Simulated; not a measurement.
**Formation energy of Ca₂CuO₃**

Level of theory: DFT, PBE, scalar-relativistic, collinear spin; plane waves to 420 eV with PAW datasets, Γ-centred 12×12×12 mesh, 0.05 eV Gaussian smearing; PAW files: the program's generated set soft_2.

The chain of runs began from a cell as deposited in COD, expanded in volume.

Symmetry: Immm, No. 71, orthorhombic system. Conventional cell: a = 3.290 Å, b = 3.830 Å, c = 12.171 Å, α = 90.00°, β = 90.00°, γ = 90.00°. Ca (site symmetry mm2) has 7 O at 2.32 to 2.53 Å as nearest neighbours. Cu (site symmetry mmm) is surrounded by 4 O at 1.92 to 1.95 Å. O (site symmetry mm2) is surrounded by 1 Cu at 1.95 Å. O (site symmetry mmm) has 2 Cu at 1.92 Å as nearest neighbours. (Shells end 15 % past the nearest neighbour.)

The elements were computed in their standard states (gases as isolated molecules) with the same datasets, cutoff and functional. Total energies depend on the potentials used, so only differences within one code and one set of settings carry meaning.

Energy of the relaxed cell (6 atoms, smearing extrapolated to zero): -11966.780 eV. Elements, in eV/atom: Ca -1816.860, Cu -6625.175, O -564.968.

Task: What is the formation energy?

Result: [-11966.780 − (2 × -1816.860 + 1 × -6625.175 + 3 × -564.968)] / 6 = -2.16 eV/atom, or -209 kJ per mole of atoms.

The value is for 0 K, without zero-point energy and without any correction for the binding of gas molecules. Uncorrected semilocal values for oxides, chalcogenides and halides often miss by tenths of an eV an atom. A negative value shows stability against the elements alone, not against other compounds or structures.

With 57 valence electrons in the calculation's cell and no magnetic order, the bands, two electrons each, can't all be full or empty: band theory demands a metal. (Only strong correlation, outside this picture, could make a Mott insulator of it.)

The starting moments died out; a magnetic state reached from other starts isn't excluded. No antiparallel order was tried, and in such compounds it can hold moments and open a gap where a parallel start collapses.

Time and hardware: a run of the calculation behind this (6 atoms in its input, 3 SCF iterations) needed 1.8 min of wall time on 4 threads of Arm Neoverse V2, with a peak memory of 3.2 GiB. Command: `dft run input.yaml --threads 4 --pin off --max-ram 7168MiB --backend cpu --events-out ev --progress --plain --runs-dir out`. The host was shared, and the program was a development build.
